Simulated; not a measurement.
This input for MgNi3C was spoiled on purpose:

```yaml
crystal:
  lattice:
    - [3.819066043, 0.0, 0.0]
    - [0.0, 3.819066043, 0.0]
    - [0.0, 0.0, 3.819066043]
  atoms:
    - { symbol: Mg, position: [0.0, 0.0, 0.0] }
    - { symbol: Ni, position: [0.0, 0.5, 0.5], spin: 0.8, spin_axis: [0.0, 0.0, 1.0] }
    - { symbol: Ni, position: [0.5, 0.0, 0.5], spin: 0.8, spin_axis: [0.0, 0.0, 1.0] }
    - { symbol: Ni, position: [0.5, 0.5, 0.0], spin: 0.8, spin_axis: [0.0, 0.0, 1.0] }
    - { symbol: C, position: [0.5, 0.5, 0.5] }
basis:
  ecutwfc: 420
  ecutrho_ratio: 4
kpoints:
  mp_grid: { grid: [8, 8, 8] }
hamiltonian:
  xc: pbe
scf:
  max_iter: 100
output:
  forces: true
  stress: true
magnetization:
  noncollinear: true
  spin_orbit: true
```

Launched as:
```sh
dft run input.yaml --threads 4 --pin off --max-ram 7168MiB --backend cpu --events-out ev --progress --plain --runs-dir out
```

**Question.** What is wrong with it?

**Answer.** No occupation method. Against the sound input: scf.occupations: {"method": "gaussian", "width": 0.05} → null (the cap on iterations is only a precaution).

What the program printed:

```
Error: YAML parse error: `scf.occupations.method` is required: fixed only where the cell keeps a band gap throughout the run, explicit beside scf.occupations.values (under evaluate: without them), else a smearing such as fermi_dirac (scf.occupations.width is optional; its entry in the input reference gives the default)
```

The input was refused before any iteration. Cost: 0.02 s on 4 threads of Arm Neoverse V2 (shared host), peak memory 0.022 GiB. The run before the change (PBE with spin–orbit coupling, 420 eV, 8×8×8 mesh) gave:

```tsv
run	P (GPa)	gap on the mesh (eV)	cell moment (μB)	largest force component (eV/Å)
sound	0.0	metal	0.27	0.000
```

The two runs also differ in their start: the sound one had the moments 0.00, 0.09, 0.09, 0.09, 0.00 μB typed, and went on from the state of an earlier run.

The chain of runs began from a cell as deposited in COD, expanded in volume.

Of that run: So small a moment in a metal hangs on mesh and smearing, and semilocal functionals can overstate it, so the real crystal may have none.
